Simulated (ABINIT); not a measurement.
# LuN (Fm-3m) in ABINIT: notebook

The runs below take LuN through single point, with PBE, LDA, PBEsol.

Everything below comes from runs of ABINIT 10.8.3 (patched build). Logs are shortened: lines on timing, memory, paths and dates and some standing lists are left out, and cuts for length are marked. The log counts tension as positive stress, the text compression.

## 1. The structure

The structure is cubic, space group Fm-3m (No. 225). Conventional cell: a = 4.766 Å, b = 4.766 Å, c = 4.766 Å, α = 90.00°, β = 90.00°, γ = 90.00°. Lu (site symmetry m-3m) has 6 N at 2.38 Å as nearest neighbours. N (site symmetry m-3m) is surrounded by 6 Lu at 2.38 Å.

## 2. Single point, PBE

Contents of run.abi:

```
# Pseudopotentials
pp_dirpath "./"
pseudos "Lu.GGA_PBE-JTH.xml, N.GGA_PBE-JTH.xml"

# Structure
acell 3*1.0 Angstrom
rprim
     0.0000000000     2.3830000000     2.3830000000
     2.3830000000     0.0000000000     2.3830000000
     2.3830000000     2.3830000000     0.0000000000
ntypat 2
znucl 71 7
natom 2
typat 1 2
xcart
     0.0000000000     0.0000000000     0.0000000000
     4.5032173550     4.5032173550     4.5032173550

# Plane-wave basis
ecut 31.0
pawecutdg 53.0
pawxcdev 0

# k points
kptopt 1
ngkpt 10 10 10
nshiftk 1
shiftk 0.0 0.0 0.0

# Exchange and correlation
ixc 11

# Bands and occupations
nband 19
occopt 3
tsmear 0.05 eV

# SCF cycle
nstep 100
tolvrs 1.0e-9

# Output
iomode 3
prtwf 0
prtden 0
prteig 0
prtebands 0
enunit 1
```

Potentials or basis: JTH PAW PBE v2.0.

Run with:

```sh
$ abinit run.abi > log 2>&1
```

run.abo:

```text
.Version 10.8.3 of ABINIT
 Symmetries : space group Fm -3 m (#225); Bravais cF (face-center cubic)
================================================================================
 Values of the parameters that define the memory need of the present run
     intxc =       0    ionmov =       0      iscf =      17    lmnmax =      32
     lnmax =       8     mgfft =      32  mpssoang =       4    mqgrid =    3001
     natom =       2  nloc_mem =       2    nspden =       1   nspinor =       1
    nsppol =       1      nsym =      48    n1xccc =       1    ntypat =       2
    occopt =       3   xclevel =       2
       mpw =        1524          nfft =       32768          nkpt =          47
 PAW method is used; the additional fine FFT grid is defined by:
   mgfftf=        45    nfftf =     91125
================================================================================
================================================================================

--------------------------------------------------------------------------------
------------- Echo of variables that govern the present computation ------------
--------------------------------------------------------------------------------
 -outvars: echo values of preprocessed input variables --------
            acell      1.8897261259E+00  1.8897261259E+00  1.8897261259E+00 Bohr
              amu      1.74967000E+02  1.40067400E+01
             ecut      3.10000000E+01 Hartree
           enunit           1
              ixc          11
         kptrlatt       10    0    0      0   10    0      0    0   10
          kptrlen      6.36851106E+01
            natom           2
            nband          19
            ngfft          32      32      32
          ngfftdg          45      45      45
             nkpt          47
            nstep         100
             nsym          48
           ntypat           2
           occopt           3
        pawecutdg      5.30000000E+01 Hartree
         pawxcdev           0
           prtden           0
        prtebands           0
           prteig           0
            prtwf           0
            rprim      0.0000000000E+00  2.3830000000E+00  2.3830000000E+00
                       2.3830000000E+00  0.0000000000E+00  2.3830000000E+00
                       2.3830000000E+00  2.3830000000E+00  0.0000000000E+00
          spgroup         225
           tolvrs      1.00000000E-09
           tsmear      1.83746611E-03 Hartree
            typat      1  2
           useylm           1
           xangst      0.0000000000E+00  0.0000000000E+00  0.0000000000E+00
                       2.3830000000E+00  2.3830000000E+00  2.3830000000E+00
            xcart      0.0000000000E+00  0.0000000000E+00  0.0000000000E+00
                       4.5032173580E+00  4.5032173580E+00  4.5032173580E+00
             xred      0.0000000000E+00  0.0000000000E+00  0.0000000000E+00
                       5.0000000000E-01  5.0000000000E-01  5.0000000000E-01
            znucl       71.00000    7.00000

================================================================================

 chkinp: Checking input parameters for consistency.

================================================================================
== DATASET  1 ==================================================================

--- !DatasetInfo
iteration_state: {dtset: 1, }
dimensions: {natom: 2, nkpt: 47, mband: 19, nsppol: 1, nspinor: 1, nspden: 1, mpw: 1524, }
cutoff_energies: {ecut:  31.0, pawecutdg:  53.0, }
electrons: {nelect:   3.00000000E+01, charge:   0.00000000E+00, occopt:   3.00000000E+00, tsmear:   1.83746611E-03, }
meta: {optdriver: 0, ionmov: 0, optcell: 0, iscf: 17, paral_kgb: 0, }
...

 Exchange-correlation functional for the present dataset will be:
  GGA: Perdew-Burke-Ernzerhof functional - ixc=11
  J.P.Perdew, K.Burke, M.Ernzerhof, PRL 77, 3865 (1996)

 Real(R)+Recip(G) space primitive vectors, cartesian coordinates (Bohr,Bohr^-1):
 R(1)=  0.0000000  4.5032174  4.5032174  G(1)= -0.1110317  0.1110317  0.1110317
 R(2)=  4.5032174  0.0000000  4.5032174  G(2)=  0.1110317 -0.1110317  0.1110317
 R(3)=  4.5032174  4.5032174  0.0000000  G(3)=  0.1110317  0.1110317 -0.1110317
 Unit cell volume ucvol=  1.8264119E+02 bohr^3
 Angles (23,13,12)=  6.00000000E+01  6.00000000E+01  6.00000000E+01 degrees

 Coarse grid specifications (used for wave-functions):

 getcut: wavevector=  0.0000  0.0000  0.0000  ngfft=  32  32  32
         ecut(hartree)=     31.000   => boxcut(ratio)=   2.00478

 Fine grid specifications (used for densities):

 getcut: wavevector=  0.0000  0.0000  0.0000  ngfft=  45  45  45
         ecut(hartree)=     53.000   => boxcut(ratio)=   2.10820

--- Pseudopotential description ------------------------------------------------
- pspini: atom type   1  psp file is ./Lu.GGA_PBE-JTH.xml
 Pseudopotential format is: paw10
[... 45 lines left out ...]
 ETOT 67  -287.77820065127    -5.343E-12 4.773E-05 5.122E-09
 ETOT 68  -287.77820065129    -1.216E-11 2.011E-05 1.769E-10

 At SCF step   68       nres2   =  1.77E-10 < tolvrs=  1.00E-09 =>converged.

 Cartesian components of stress tensor (hartree/bohr^3)
  sigma(1 1)= -8.46603298E-05  sigma(3 2)=  0.00000000E+00
  sigma(2 2)= -8.46603298E-05  sigma(3 1)=  0.00000000E+00
  sigma(3 3)= -8.46603298E-05  sigma(2 1)=  0.00000000E+00

--- !ResultsGS
iteration_state: {dtset: 1, }
comment   : Summary of ground state results
lattice_vectors:
- [  0.0000000,   4.5032174,   4.5032174, ]
- [  4.5032174,   0.0000000,   4.5032174, ]
- [  4.5032174,   4.5032174,   0.0000000, ]
lattice_lengths: [   6.36851,    6.36851,    6.36851, ]
lattice_angles: [ 60.000,  60.000,  60.000, ] # degrees, (23, 13, 12)
lattice_volume:   1.8264119E+02
convergence: {deltae: -1.216E-11, res2:  1.769E-10, residm:  2.011E-05, diffor: null, }
etotal    :  -2.87778201E+02
entropy   :   0.00000000E+00
fermie    :   2.96837725E-01
cartesian_stress_tensor: # hartree/bohr^3
- [ -8.46603298E-05,   0.00000000E+00,   0.00000000E+00, ]
- [  0.00000000E+00,  -8.46603298E-05,   0.00000000E+00, ]
- [  0.00000000E+00,   0.00000000E+00,  -8.46603298E-05, ]
pressure_GPa:   2.4908E+00
xred      :
- [  0.0000E+00,   0.0000E+00,   0.0000E+00, Lu]
- [  5.0000E-01,   5.0000E-01,   5.0000E-01,  N]
cartesian_forces: # hartree/bohr
- [ -0.00000000E+00,  -0.00000000E+00,  -0.00000000E+00, ]
- [ -0.00000000E+00,  -0.00000000E+00,  -0.00000000E+00, ]
force_length_stats: {min:   0.00000000E+00, max:   0.00000000E+00, mean:   0.00000000E+00, }
...

 Integrated electronic density in atomic spheres:
 ------------------------------------------------
 Atom  Sphere_radius  Integrated_density
    1        2.50723         22.84899140
    2        1.20497          2.48594099

================================================================================

 ----iterations are completed or convergence reached----

 Mean square residual over all n,k,spin=   30.157E-09; max=  20.109E-06
 reduced coordinates (array xred) for    2 atoms
       0.000000000000      0.000000000000      0.000000000000
       0.500000000000      0.500000000000      0.500000000000
 rms dE/dt=  0.0000E+00; max dE/dt=  0.0000E+00; dE/dt below (all hartree)
    1       0.000000000000      0.000000000000      0.000000000000
    2       0.000000000000      0.000000000000      0.000000000000

 cartesian coordinates (angstrom) at end:
    1      0.00000000000000     0.00000000000000     0.00000000000000
    2      2.38300000000000     2.38300000000000     2.38300000000000

 cartesian forces (hartree/bohr) at end:
    1     -0.00000000000000    -0.00000000000000    -0.00000000000000
    2     -0.00000000000000    -0.00000000000000    -0.00000000000000
 frms,max,avg= 0.0000000E+00 0.0000000E+00   0.000E+00  0.000E+00  0.000E+00 h/b

 cartesian forces (eV/Angstrom) at end:
    1     -0.00000000000000    -0.00000000000000    -0.00000000000000
    2     -0.00000000000000    -0.00000000000000    -0.00000000000000
 frms,max,avg= 0.0000000E+00 0.0000000E+00   0.000E+00  0.000E+00  0.000E+00 e/A
 length scales=  1.889726125908  1.889726125908  1.889726125908 bohr
              =  1.000000000000  1.000000000000  1.000000000000 angstroms
 Fermi (or HOMO) energy (eV) =   8.07737   Average Vxc (eV)= -11.69443
 Eigenvalues (   eV  ) for nkpt=  47  k points:
 kpt#   1, nband= 19, wtk=  0.00100, kpt=  0.0000  0.0000  0.0000 (reduced coord)
 -46.61316  -17.05390  -17.05390  -17.05390   -6.01682    4.47500    4.47500    4.47500
   4.65234    4.82484    4.82484    4.82484    8.22716    8.22716    8.22716   11.22049
  11.22049   11.22049   11.33697
 prteigrs : prtvol=0 or 1, do not print more k-points.

--- !EnergyTerms
iteration_state     : {dtset: 1, }
comment             : Components of total free energy in Hartree
kinetic             :  2.01426874211154E+01
hartree             :  5.93820387275399E+01
xc                  : -8.32875164574765E+00
Ewald energy        : -1.80570540503666E+02
psp_core            :  1.27661449669580E+01
local_psp           : -1.48516475077590E+02
PAW spherical_terms : -4.26532781976457E+01
internal            : -2.87778174309036E+02
'-kT*entropy'       : -2.26560746006808E-05
total_energy        : -2.87778196965111E+02
total_energy_eV     : -7.83084367078963E+03
...

--- !EnergyTermsDC
iteration_state     : {dtset: 1, }
comment             : '"Double-counting" decomposition of free energy'
band_energy         : -3.93711227431885E+00
Ewald energy        : -1.80570540503666E+02
psp_core            :  1.27661449669580E+01
xc_dc               : -5.71907932340273E+01
PAW spherical_terms : -5.88458769501578E+01
internal            : -2.87778177995212E+02
'-kT*entropy'       : -2.26560746006808E-05
total_energy_dc     : -2.87778200651287E+02
total_energy_dc_eV  : -7.83084377109559E+03
...

--- !EnergyTermsWithPAWCore
iteration_state     : {dtset: 1, }
comment             : 'Components of total free energy, including PAW core contributions'
Total energy        : -1.46183964282338E+04
Total energy DC     : -1.46183964319199E+04
Total energy (eV)   : -3.97786831505538E+05
Total energy DC (eV): -3.97786831605844E+05
...

 Cartesian components of stress tensor (hartree/bohr^3)
  sigma(1 1)= -8.46603298E-05  sigma(3 2)=  0.00000000E+00
  sigma(2 2)= -8.46603298E-05  sigma(3 1)=  0.00000000E+00
  sigma(3 3)= -8.46603298E-05  sigma(2 1)=  0.00000000E+00

-Cartesian components of stress tensor (GPa)         [Pressure=  2.4908E+00 GPa]
- sigma(1 1)= -2.49079290E+00  sigma(3 2)=  0.00000000E+00
- sigma(2 2)= -2.49079290E+00  sigma(3 1)=  0.00000000E+00
- sigma(3 3)= -2.49079290E+00  sigma(2 1)=  0.00000000E+00

== END DATASET(S) ==============================================================
================================================================================

 -outvars: echo values of variables after computation  --------
            acell      1.8897261259E+00  1.8897261259E+00  1.8897261259E+00 Bohr
           etotal     -2.8777820065E+02
            fcart     -0.0000000000E+00 -0.0000000000E+00 -0.0000000000E+00
                      -0.0000000000E+00 -0.0000000000E+00 -0.0000000000E+00
            rprim      0.0000000000E+00  2.3830000000E+00  2.3830000000E+00
                       2.3830000000E+00  0.0000000000E+00  2.3830000000E+00
                       2.3830000000E+00  2.3830000000E+00  0.0000000000E+00
           strten     -8.4660329770E-05 -8.4660329770E-05 -8.4660329770E-05
                       0.0000000000E+00  0.0000000000E+00  0.0000000000E+00
           xangst      0.0000000000E+00  0.0000000000E+00  0.0000000000E+00
                       2.3830000000E+00  2.3830000000E+00  2.3830000000E+00
             xred      0.0000000000E+00  0.0000000000E+00  0.0000000000E+00
                       5.0000000000E-01  5.0000000000E-01  5.0000000000E-01
 Calculation completed.
```

It took 3.2 min on 1 thread of Intel Xeon Platinum 8488C (Sapphire Rapids), shared host; peak memory 0.19 GiB.

Results:

| Property | Result |
| --- | --- |
| Free energy | -7830.8438 eV |
| Pressure | 2.5 GPa |
| Band gap on the k mesh | none (metal or under the smearing width) |
| Valence electrons inside the program's atomic spheres | Lu 22.85; N 2.49 |

Levels at points of the mesh, in eV from the Fermi level:
| k point | band 13 | band 14 | band 15 | band 16 | band 17 | band 18 |
| --- | --- | --- | --- | --- | --- | --- |
| (0.00, 0.00, 0.00) | 0.15 | 0.15 | 0.15 | 3.14 | 3.14 | 3.14 |
| (0.50, 0.00, 0.00) | -3.25 | -2.82 | -2.82 | 5.88 | 6.70 | 6.82 |
| (0.50, 0.50, 0.00) | -2.62 | -0.64 | -0.64 | -0.13 | 7.39 | 7.46 |

(Part 1 of 2 ends here.)
